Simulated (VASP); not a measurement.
ZnWO4, 12 atoms in the cell. The structure is monoclinic, space group P2/c (No. 13). The conventional cell has a = 4.701 Å, b = 5.760 Å, c = 4.956 Å, α = 90.00°, β = 90.65°, γ = 90.00°. Zn (site symmetry 2) is surrounded by 6 O at 2.05 to 2.22 Å. W (site symmetry 2) is surrounded by 4 O at 1.81 to 1.92 Å. Around O (site symmetry 1) lie 2 W at 1.92 to 2.14 Å and 1 Zn at 2.05 Å. O (site symmetry 1) has 1 W at 1.81 Å as nearest neighbours. 

```yaml
Program: VASP 6.6.1
Task: relaxation of cell and atoms
Functional: PBE
Dispersion: D3(BJ)
Potentials_or_basis: VASP PAW PBE potentials, release 64 (Zn, W_sv, O)
Cutoff: 600 eV
k_mesh: 6 × 6 × 6
Occupations: gaussian, width 0.03 eV
Spin: no spin polarisation
Further_INCAR_settings: ALGO = Normal; EDIFF = 1e-07; IBRION = 2; EDIFFG = -0.005; NSW = 90; ISIF = 3
```

Potentials or basis: VASP PAW PBE potentials, release 64 (Zn, W_sv, O).

The run is started by

```sh
$ cat potpaw_PBE.64/Zn/POTCAR potpaw_PBE.64/W_sv/POTCAR potpaw_PBE.64/O/POTCAR > POTCAR
$ mpirun -np 4 vasp_std > vasp.out
```

Hardware: 4 MPI ranks on Intel(R) Xeon(R) Platinum 8259CL CPU @ 2.50GHz (Skylake/Cascade Lake), on a shared host.

Question: Estimate the wall time of this run.

Answer: Run time: 12 min on 4 MPI ranks on Intel(R) Xeon(R) Platinum 8259CL CPU @ 2.50GHz (Skylake/Cascade Lake) (shared host), peak memory 0.74 GiB a rank. Counts: scf iterations 48, k points 80, ion steps 9.
